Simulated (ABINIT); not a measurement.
Runs of ABINIT 10.8.3 (patched build) on AlAs. Symmetry: F-43m, No. 216, cubic system. The conventional cell has a = 5.661 Å, b = 5.661 Å, c = 5.661 Å, α = 90.00°, β = 90.00°, γ = 90.00°. Around As (site symmetry -43m) lie 4 Al at 2.45 Å. Al (site symmetry -43m) has 4 As at 2.45 Å as nearest neighbours. 

| task | level | potentials or basis | cutoff (eV) | fine-grid cutoff | gap on the mesh (eV) | pressure (GPa) | V0 of scaled cells (Å³/atom) | B0 (GPa) |
| --- | --- | --- | --- | --- | --- | --- | --- | --- |
| band structure | PBEsol | JTH PAW PBE v2.0 | 544 | 1088.46 eV | 1.32 | (a) | - | - |
| equation of state | LDA-PZ | JTH PAW LDA v2.0 sp | 544 | 1088.46 eV | - | - | 22.35 | 76 |
| band structure | PBE | SG15 NC PBE v1.2 | 1143 | - | 1.43 | (c) | - | - |
| equation of state | LDA-Teter | JTH PAW LDA v2.0 | 544 | 1088.46 eV | - | - | (b) | 75 |
| band structure | HLE16 | JTH PAW PBE v2.0 | 544 | 1088.46 eV | 2.38 | -10.3 | - | - |

Alike in all rows: no spin polarisation; cell as given; k mesh 8 × 8 × 8; smearing fermi-dirac 0.05 eV.

Task: Fill in the values left out.

Result: (a) 0.7; (b) 22.29; (c) 2.7.

Caveats: pressures at fixed basis lie under the slope of the energies (some runs); the PAW data sets were made with another functional, which shifts forces and pressure a little (some runs); this set keeps more shells in the core, which shifts pressures and gaps (some runs); the potentials were made for a functional far from this one (some runs); the potentials were made for another functional, which shifts forces and pressure (some runs).

A k mesh can miss the band edges, and the runs leave out spin-orbit coupling on As.

The runs don't all hold the same shells in valence.

Wall time of the runs with 2 atoms in the input: LDA-PZ equation of state, 25 s; HLE16 band structure, 40 s; PBEsol band structure, 59 s; LDA-Teter equation of state, 80 s; PBE band structure, 2.2 min. They ran on one thread of AMD EPYC 9R45 (Zen 5) or Arm Neoverse V1. Launch command: `abinit run.abi > log 2>&1`. This isn't a like-for-like benchmark. The hosts were shared with other jobs, which can slow a run.
